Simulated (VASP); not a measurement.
Input of a VASP 6.6.1 run:

The input INCAR:

```
  PREC = Accurate
  ENCUT = 520
  EDIFF = 1E-6
  ISMEAR = 0
  SIGMA = 0.1
  LREAL = F
  LASPH = T
  NELM = 120
  ALGO = Normal
  ISIF = 3
  LWAVE = F
  LCHARG = F
  ISPIN = 2
  MAGMOM = 1 1 1 1
  LORBIT = 11
  LMAXMIX = 4
  GGA = PE
  IBRION = 2
  NSW = 90
  EDIFFG = -0.01
```

KPOINTS

```
regular mesh
0
Gamma
  12 9 8
```

Contents of POSCAR:

```
TiNi
1.0
    2.8837000000      0.0000000000      0.0000000000
    0.0000000000      4.1062000000      0.0000000000
   -0.6445746900      0.0000000000      4.6226773900
Ti Ni
2 2
Direct
    0.4113000000      0.7500000000      0.7184000000
    0.5887000000      0.2500000000      0.2816000000
    0.9613000000      0.2500000000      0.8252000000
    0.0387000000      0.7500000000      0.1748000000
```

Potentials or basis: VASP PAW PBE potentials, release 64 (Ti_sv, Ni).

Launch:

```sh
$ cat potpaw_PBE.64/Ti_sv/POTCAR potpaw_PBE.64/Ni/POTCAR > POTCAR
$ mpirun -np 1 vasp_std > vasp.out
```

(1) What does it give for the relaxed cell?

(2) What does it give for the net moment?

(3) Estimate the space group after relaxing (to 0.05 Å).

(4) Predict the relaxed volume.

## Answers

(1) a = 2.949 Å, b = 4.021 Å, c = 4.769 Å, α = 90.00°, β = 102.07°, γ = 90.00°.

(2) 0.00 μB per cell.

(3) P2_1/m (No. 11).

(4) 13.82 Å³/atom.

The PBE cell relaxation behind this (4 atoms in its input) took 62 min on one MPI rank of Intel Xeon 6975P-C (Granite Rapids). The host was shared with other jobs.
